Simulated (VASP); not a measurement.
Crystal: CdNi3N.

```
CELL_PARAMETERS angstrom
3.84830 0.00000 0.00000
0.00000 3.84830 0.00000
0.00000 0.00000 3.84830
ATOMIC_POSITIONS crystal
Cd 0.00000 0.00000 0.00000
Ni 0.50000 0.50000 0.00000
Ni 0.50000 0.00000 0.50000
Ni 0.00000 0.50000 0.50000
N 0.50000 0.50000 0.50000
```

| Property | Result |
| --- | --- |
| Program | VASP 6.6.1 |
| Task | single point |
| Functional | PBE |
| Potentials or basis | VASP PAW PBE potentials, release 64 (Cd, Ni, N) |
| Cutoff | 520 eV |
| k mesh | 7 × 7 × 7 |
| Occupations | fermi-dirac, width 0.05 eV |
| Spin | collinear spin, ferromagnetic start |
| Starting moments | [0.0, 1.0, 1.0, 1.0, 0.0] μB |

On this cell: pressure 1.9 GPa; largest force zero by symmetry; net moment 0.00 μB per cell; band gap on the k mesh none (metal or under the smearing width).

The same run follows on a disturbed copy (atoms moved at random, drawn with an rms of 0.05 Å):

```
Cd Ni N
1.0
     3.84830    0.00000    0.00000
     0.00000    3.84830    0.00000
     0.00000    0.00000    3.84830
Cd Ni N
1 3 1
Cartesian
  -0.0339 0.0245 0.0329
  1.9288 1.9592 0.0184
  1.9668 -0.0501 1.8862
  -0.0255 1.9166 1.9527
  1.9521 1.9346 1.9279
```

Q: What changes?

A: The energy (extrapolated to zero smearing) moves by +15.2 meV/atom; pressure 2.8 GPa; largest force 0.990 eV/Å; net moment 0.00 μB per cell; band gap on the k mesh none (metal or under the smearing width).

Forces on the atoms (eV/Å):
```
Cd   0.477 -0.049 -0.301
Ni  -0.188 -0.246 -0.242
Ni  -0.438  0.785  0.416
Ni   0.695  0.031 -0.019
N   -0.547 -0.520  0.146
```

Stress tensor (GPa, compression positive):
```
 2.82 -0.01 -0.30
-0.01  3.05  0.09
-0.30  0.09  2.47
```

Of two timed runs behind this (PBE single point; inputs of 5 atoms), the shorter took 61 s of wall time and the longer 7.4 min, on one MPI rank of Intel Xeon 6975P-C (Granite Rapids). Launch command: `mpirun -np 1 vasp_std > vasp.out`. The hosts were shared, so the times are rough.
